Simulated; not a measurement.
Runs of the program on NaGdSe2. It takes space group R-3m (No. 166, trigonal). The conventional cell has a = 4.171 Å, b = 4.171 Å, c = 20.737 Å, α = 90.00°, β = 90.00°, γ = 120.00°. Around Gd (site symmetry -3m) lie 6 Se at 2.90 Å. Around Se (site symmetry 3m) lie 3 Gd at 2.90 Å and 3 Na at 3.03 Å. Na (site symmetry -3m) has 6 Se at 3.03 Å as nearest neighbours. The cell comes from a database or a generator and needn't be the stable form of this composition.

```csv
task,level,k mesh,cutoff (eV),points for each segment of the path,gap on the mesh (eV),pressure (GPa),moment (μB),V0 of scaled cells (Å³/atom),B0 (GPa),largest force (eV/Å)
equation of state,PBEsol,8 × 8 × 8,420,-,-,-,-,25.30,(a),-
band structure,LDA,8 × 8 × 8,420,14,1.13,-3.3,7.00,-,-,(c)
equation of state,r2SCAN,8 × 8 × 8,500,-,-,-,-,26.09,55,-
band structure,r2SCAN,8 × 8 × 8,500,14,(b),0.1,7.00,-,-,0.01
band structure,PBE0,6 × 6 × 6,420,4,3.03,-,7.00,-,-,0.02
```

Alike in all rows: potentials or basis built-in PAW; spin collinear, ferromagnetic start; cell as given; smearing fermi-dirac 0.05 eV.

**Question.** Estimate the missing entries.

**Answer.** (a) 54; (b) 1.93; (c) 0.29.

Caveats: spin-orbit coupling is left out, which moves the levels of the heavy elements; the PAW data sets come from PBE, with cores solved anew for the run's functional, which leaves a small shift of forces and pressure; without U or exact exchange the f levels are misplaced, which can shift volumes (some runs); a cell with one magnetic atom can't hold antiferromagnetic order, which such compounds often take (some runs); the magnetic or orbital state may not be the lowest (some runs); the cell was scaled at fixed shape and fractional positions, which overstates the stiffness of a crystal with free parameters, most of all of layers and chains (some runs).

A k mesh can miss the band edges, and the runs leave out spin-orbit coupling on Gd, Se.

Not every run made on this cell is shown here.

Wall times with 4 atoms in the input: LDA band structure, 86 s on 2 threads; r2SCAN band structure, 2.3 min on 2 threads; PBEsol equation of state, 5 min on 2 threads; PBE0 band structure, 7.5 min on one NVIDIA H100 GPU, with 2 threads; r2SCAN equation of state, 11 min on 2 threads. They ran on 2 threads of AMD EPYC 7R13 (Zen 3) or Intel Xeon at 2.5 GHz (Skylake/Cascade Lake), plus one NVIDIA H100 GPU for one of the runs. Each time covers all that its run computed. The hosts were shared with other jobs. The program was a development build.
